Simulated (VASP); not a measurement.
Crystal: LaSe.

```
La Se
1.0
     0.00000    3.03000    3.03000
     3.03000    0.00000    3.03000
     3.03000    3.03000    0.00000
La Se
1 1
Direct
  0.00000 0.00000 0.00000
  0.50000 0.50000 0.50000
```

| Quantity | Value |
| --- | --- |
| Program | VASP 6.6.1 |
| Task | relaxation of cell and atoms |
| Functional | PBE |
| Potentials or basis | VASP PAW PBE potentials, release 64 (La, Se) |
| Cutoff | 600 eV |
| k mesh | 10 × 10 × 10 |
| Occupations | methfessel-paxton, width 0.1 eV |
| Spin | no spin polarisation |

At the start: pressure 1.6 GPa; volume 27.82 Å³/atom.

Problem. Where does the relaxation end?

Solution. Over 3 steps the energy falls by 2.9 meV/atom and the volume is 28.42 Å³/atom (+2.2 %); space group Fm-3m (No. 225, to 0.05 Å).

The path:
| step | energy change (eV) | largest force (eV/Å) | pressure (GPa) | volume (Å³) |
| --- | --- | --- | --- | --- |
| 1 | 0.0000 | 0.0000 | 1.57 | 55.64 |
| 2 | -0.0021 | 0.0000 | -1.17 | 57.85 |
| 3 | -0.0058 | 0.0000 | 0.00 | 56.85 |

Final structure:
```xyz
2
Lattice="0.0000 3.0518 3.0518 3.0518 0.0000 3.0518 3.0518 3.0518 0.0000" Properties=species:S:1:pos:R:3 pbc="T T T"
La    0.0000    0.0000    0.0000
Se    3.0518    3.0518    3.0518
```

Timing: the PBE cell relaxation behind this (2 atoms in its input) needed 1.7 min on one MPI rank of Intel Xeon Platinum 8259CL (Skylake/Cascade Lake). The command was `mpirun -np 1 vasp_std > vasp.out`. The host was shared with other jobs, which can slow a run.
